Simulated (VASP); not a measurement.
# CaS: on-the-fly training of a machine-learned force field

CaS, Fm-3m (no. 225), 16 atoms in the cell. PBE, machine-learned force field (on-the-fly training); PAW potentials Ca_pv, S (PBE set).

Atoms in the training cell: 16; Temperature the field is meant for (K): 300; Ensemble of the training: NpT, Langevin, temperature ramp.

## Input

INCAR:
```
SYSTEM = CaS
ALGO = Normal ; EDIFF = 1E-6
ENCUT = 340 ; GGA = PE
IBRION = 0 ; ISIF = 3
ISMEAR = 0 ; ISYM = 0
KPAR = 4 ; LANGEVIN_GAMMA = 10 10
LANGEVIN_GAMMA_L = 5 ; LASPH = .True.
LCHARG = .False. ; LREAL = Auto
LWAVE = .False. ; MDALGO = 3
ML_LMLFF = .True. ; ML_MB = 1200
ML_MCONF = 600 ; ML_MODE = train
NCORE = 2 ; NELM = 80
NELMIN = 4 ; NSW = 4500
NWRITE = 0 ; PMASS = 100
POTIM = 2 ; PREC = Normal
RANDOM_SEED = 91362 0 0 ; SIGMA = 0.05
TEBEG = 90 ; TEEND = 390
```

KPOINTS:
```
k-points
0
Monkhorst-Pack
  2 2 2
```

POSCAR:
```
CaS
1.0
    0.000000000000      5.686000000000      5.686000000000
    5.686000000000      0.000000000000      5.686000000000
    5.686000000000      5.686000000000      0.000000000000
Ca S
8 8
Direct
   -0.004066773791      0.001446003948     -0.009908171643
    0.004354419770     -0.003196772222      0.507633408571
    0.002725709124      0.505175231123     -0.011006894724
   -0.013693332384      0.500678960270      0.516571652213
    0.514568238137     -0.012427375241      0.002315536984
    0.502560038742     -0.014834670892      0.496556779484
    0.496981897111      0.495491053593     -0.002131448535
    0.493637553463      0.500142630237      0.505696748627
    0.243548333323      0.239114100324      0.265208493695
    0.245266413360      0.252906412266      0.744384511480
    0.256712399225      0.742887821587      0.243505930645
    0.243986392448      0.751832914652      0.744955642320
    0.749793734899      0.252578256650      0.235905785893
    0.765808478869      0.241753121439      0.746540758921
    0.756163712281      0.732210716552      0.246707855107
    0.739564605966      0.739453018498      0.760895809010
```

Commands:
```
cat potpaw_PBE.64/Ca_pv/POTCAR potpaw_PBE.64/S/POTCAR > POTCAR
# POSCAR: the crystal's sites, moved at random by about 0.06 A along each axis
mpirun -np 8 vasp_std > vasp.out
cp ML_ABN ../ML_AB.train
cp ML_FFN ../ML_FF.train
```

## Result

- MD steps with a DFT calculation: 20
- MD steps: 4500
- Force error on the training data while learning (meV/Å): 86.8
- Energy error on the training data while learning (meV/atom): 2.544
- Last threshold of the force error (eV/Å): 0.0215

Errors on the training data as learning went on:

| MD step | Energy (meV/atom) | Forces (meV/Å) | Stress (kbar) |
|---|---|---|---|
| 1 | 0.098 | 9.2 | 48.52 |
| 2 | 0.021 | 165.8 | 0.59 |
| 3 | 0.398 | 318.4 | 0.84 |
| 4 | 0.504 | 304.6 | 0.88 |
| 5 | 0.905 | 321.8 | 0.96 |
| 6 | 1.306 | 309.2 | 0.97 |
| 7 | 1.597 | 292.7 | 1.03 |
| 8 | 1.846 | 285.9 | 1.14 |
| 9 | 1.832 | 258.8 | 1.21 |
| 10 | 2.453 | 299.6 | 1.56 |
| 11 | 2.761 | 299.4 | 1.75 |
| 12 | 3.004 | 292.5 | 1.92 |
| 26 | 3.619 | 299.2 | 3.31 |
| 62 | 1.522 | 93.1 | 1.88 |
| 4500 | 2.544 | 86.8 | 3.75 |

DFT calculations in each fifth of the run: 18, 0, 0, 0, 2.

ML_LOGFILE:
```
ML_LOGFILE 0.2.5

* MEMORY INFORMATION ********************

Estimated memory consumption for ML force field generation (MB):

Persistent allocations for force field  :    139.8
|
|-- CMAT for basis  :     25.3
|-- SINV for basis  :      6.3
|-- FMAT for basis  :     84.5
|-- DESC for basis  :      3.0
|-- DESC product matrix  :      3.2

Persistent allocations for ab initio data     :      1.0
|
|-- Ab initio data  :      0.9
|-- Ab initio data (new)  :      0.0

Temporary allocations for sparsification  :     44.0
|
|-- SVD matrices  :     43.9

Other temporary allocations  :     17.7
|
|-- Descriptors  :      3.3
|-- Regression  :     10.7
|-- Prediction  :      3.7

Total memory consumption  :    208.6

********************

* MACHINE LEARNING SETTINGS ********************

General settings
------------------------------------------------------------
Machine learning operation mode in strings (supertag)  :         train (I) ML_MODE
Machine learning operation mode  :             0     ML_ISTART
Machine learning force field type  :        kernel     ML_TYPE
Controls the verbosity of the output at each MD step when machine learning is used  :             1     ML_OUTPUT_MODE
[... 406 lines left out ...]

Program part                                         system clock (sec)       cpu time (sec)
---------------------------------------------------|--------------------|-------------------
Setup (file I/O, parameters,...)                   |              0.177 |              0.152
Descriptor and design matrix                       |              0.268 |              0.237
Sparsification of configurations                   |              0.050 |              0.050
Regression                                         |              0.207 |              0.162
Prediction                                         |             12.503 |             10.749
---------------------------------------------------|--------------------|-------------------
TOTAL                                              |             13.204 |             11.351

********************
```

Limits: These errors are on the data that the field was fitted to, not on fresh structures; the force error is 22 % of the forces' spread, so the field can't be used as it stands; a refit of the same data may do far better and has to be tested.

VASP 6.6.1 took 199 s on 8 cores (AMD EPYC 9R45 (Zen 5)), a shared host.
